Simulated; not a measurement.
Structure relaxation of V5Si3

Computed with DFT PBE, scalar-relativistic, plane waves, PAW. Cutoff 420 eV, Γ-centred k mesh, Gaussian smearing, no spin polarisation in the final step.

The start is a database structure of V5Si3, space group I4/mcm (No. 140).

```yaml
crystal:
  lattice:
    - [-4.71450, 4.71450, 2.37800]
    - [4.71450, -4.71450, 2.37800]
    - [4.71450, 4.71450, -2.37800]
  atoms:
    - { symbol: V, position: [0.72300, 0.57400, 0.29700] }
    - { symbol: V, position: [0.57400, 0.27700, 0.85100] }
    - { symbol: V, position: [0.27700, 0.42600, 0.70300] }
    - { symbol: V, position: [0.42600, 0.72300, 0.14900] }
    - { symbol: V, position: [0.77700, 0.07400, 0.85100] }
    - { symbol: V, position: [0.92600, 0.77700, 0.70300] }
    - { symbol: V, position: [0.22300, 0.92600, 0.14900] }
    - { symbol: V, position: [0.07400, 0.22300, 0.29700] }
    - { symbol: V, position: [0.25000, 0.75000, 0.50000] }
    - { symbol: V, position: [0.75000, 0.25000, 0.50000] }
    - { symbol: Si, position: [0.75000, 0.75000, 0.00000] }
    - { symbol: Si, position: [0.25000, 0.25000, 0.00000] }
    - { symbol: Si, position: [0.17000, 0.67000, 0.84000] }
    - { symbol: Si, position: [0.67000, 0.83000, 0.50000] }
    - { symbol: Si, position: [0.83000, 0.33000, 0.16000] }
    - { symbol: Si, position: [0.33000, 0.17000, 0.50000] }
```

Steps on the 4×4×4 mesh (16 atoms). 4 of 4 steps are shown, and the free energy counts from the last. Trial steps that were taken back and renewals of the plane-wave basis can be among the rows.

```
step  ΔF (meV/atom) V (Å³/atom) P (GPa) largest force component (eV/Å)
   1            7.8        13.21    -2.44                           0.570
   2            0.4        13.02     0.43                           0.161
   3           -0.1        13.06    -0.07                           0.017
   4            0.0        13.06    -0.07                           0.018
```

A final relaxation ran on a 10×10×10 mesh. The relaxed crystal, I4/mcm (No. 140):

Space group I4/mcm (No. 140). a = 9.396 Å, b = 9.396 Å, c = 4.729 Å, α = 90.00°, β = 90.00°, γ = 90.00°
```tsv
atom	site	symmetry	x	y	z
V	16k	m..	0.0748	0.2247	0.0000
V	4b	-42m	0.0000	0.5000	0.2500
Si	4a	422	0.0000	0.0000	0.2500
Si	8h	m.2m	0.1658	0.6658	0.0000
```

```json
{
  "Volume per atom": "13.05 Å³",
  "Density": "5.39 g/cm³",
  "Energy over the elements": "-0.59 eV/atom",
  "Gap on the 10×10×10 mesh": "0 eV (a metal)"
}
```

Energies over the elements count from the elements' standard structures at the same level, with no empirical corrections.

The final run used a 10×10×10 mesh on its 16-atom cell and 0.10 eV smearing. The k mesh leaves about 4 meV/atom of noise in metals.

A structure relaxed within its symmetry needn't be a true minimum.

Cost: 3 runs of about 6.3 core-minutes in all, on Intel Xeon 6975P-C (Granite Rapids) (shared hosts).